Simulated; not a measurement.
# YAlSi: the cost of one run

Computed with an electronic-structure code (DFT, levels as named, plane waves, PAW, unless a step's input says otherwise).

## (1) The system as given

Symmetry: Cmcm, No. 63, orthorhombic system. The conventional cell has a = 3.995 Å, b = 10.298 Å, c = 5.708 Å, α = 90.00°, β = 90.00°, γ = 90.00°. Y (site symmetry m2m) has 5 Si at 2.92 to 3.02 Å and 4 Al at 3.17 Å as nearest neighbours. Around Al (site symmetry 2/m) lie 4 Si at 2.66 Å and 2 Al at 2.85 Å. Si (site symmetry m2m) is surrounded by 4 Al at 2.66 Å and 5 Y at 2.92 to 3.02 Å.

As a file:

```cif
data_structure
_symmetry_space_group_name_H-M 'P 1'
_symmetry_Int_Tables_number 1
_cell_length_a 5.5230
_cell_length_b 5.5230
_cell_length_c 5.7085
_cell_angle_alpha 90.000
_cell_angle_beta 90.000
_cell_angle_gamma 137.597
_cell_volume 117.42
loop_
_atom_site_label
_atom_site_type_symbol
_atom_site_fract_x
_atom_site_fract_y
_atom_site_fract_z
_atom_site_occupancy
Y1 Y 0.69420 0.30580 0.25000 1
Y2 Y 0.30580 0.69420 0.75000 1
Al1 Al 0.00000 0.00000 0.00000 1
Al2 Al 0.00000 0.00000 0.50000 1
Si1 Si 0.40080 0.59920 0.25000 1
Si2 Si 0.59920 0.40080 0.75000 1
```

## (2) PBE: cell and atoms

input.yaml reads:

```yaml
crystal:
  lattice:
    - [1.99738, -5.14915, 0.0]
    - [1.99738, 5.14915, 0.0]
    - [0.0, 0.0, 5.7085]
  atoms:
    - { symbol: "Y", position: [0.6942, 0.3058, 0.25] }
    - { symbol: "Y", position: [0.3058, 0.6942, 0.75] }
    - { symbol: Al, position: [0.0, 0.0, 0.0] }
    - { symbol: Al, position: [0.0, 0.0, 0.5] }
    - { symbol: Si, position: [0.4008, 0.5992, 0.25] }
    - { symbol: Si, position: [0.5992, 0.4008, 0.75] }
  symmetry: { tolerance: 0.0003 }
hamiltonian:
  xc: pbe
  pseudopotentials: { kind: paw, paw: { folder: soft_1 } }
basis:
  ecutwfc: 420
magnetization:
  spin_polarized: false
scf:
  occupations: { method: fermi_dirac, width: 0.1 }
kpoints:
  mp_grid: { grid: [7, 7, 5], shift: [0, 0, 0] }
output:
  forces: true
  stress: true
  eigenvalues: true
relax:
  max_steps: 60
  cell: {}
```

Launch:

```console
> dft run input.yaml --threads 2 --pin off --max-ram 5632MiB --backend cpu --events-out ev --progress --plain --runs-dir out
```

**Question.** How long does this run take on 2 threads of AMD EPYC 9R45 (Zen 5), shared host, and how much memory does it need?

About 6 s, with a peak of 0.53 GiB.
